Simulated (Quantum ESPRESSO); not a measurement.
## TlI under changes of volume

One of the cells (36.991 Å³/atom); the others are scaled copies at fixed shape and fractional positions:

```
Tl I
1.0
     4.19800    0.00000    0.00000
     0.00000    4.19800    0.00000
     0.00000    0.00000    4.19800
Tl I
1 1
Direct
  0.00000 0.00000 0.00000
  0.50000 0.50000 0.50000
```

```yaml
Program: Quantum ESPRESSO 7.5
Functional: PBE
Potentials_or_basis: SSSP 1.3 efficiency PBE
Cutoff: 748 eV
Density_cutoff: 5987 eV
k_mesh: 6 × 6 × 6
Occupations: fermi-dirac, width 0.05 eV
Spin: no spin polarisation
```

```tsv
volume (Å³/atom)	energy over the lowest point (meV/atom)	pressure (GPa)	gap on the mesh (eV)
34.772	34.58	2.6	1.35
35.511	23.13	2.0	1.44
36.251	?	?	?
36.991	7.84	1.0	1.59
37.731	3.45	0.6	1.66
38.471	0.95	0.2	1.72
39.211	0.00	-0.1	1.78
```

**Question.** What does the run at 36.251 Å³/atom give?

**Answer.** Energy over the lowest point 14.31 meV/atom; pressure 1.5 GPa; gap on the mesh 1.52 eV.

Worked out: A Birch-Murnaghan fit of order 3 (a polynomial in V^(-2/3)) to the other rows has its minimum at 39.30 Å³/atom, just outside them, with B0 = V·E''(V) = 16.2 GPa and B' = 5.6. It gives 14.31 meV/atom at 36.251 Å³/atom, against the run's 14.31, and -dE/dV = 1.6 GPa, against 1.5. A straight line through the other rows of the gap, of slope 3.57 eV per unit of ln V, gives 1.51 eV, against the run's 1.52.

Energies are extrapolated to zero smearing.

Caveats: spin-orbit coupling is left out, which as a rule narrows the gap of such compounds by several tenths of an eV.

A mesh can miss the band edges.

Cost: 7 timed runs behind this (PBE single point; inputs of 2 atoms) needed 28 to 31 s of wall time each (median 29 s), on one thread of Arm Neoverse V1. Launch command: `OMP_NUM_THREADS=1 pw.x -in pw.in > pw.out`. The hosts were shared, so the times are rough.
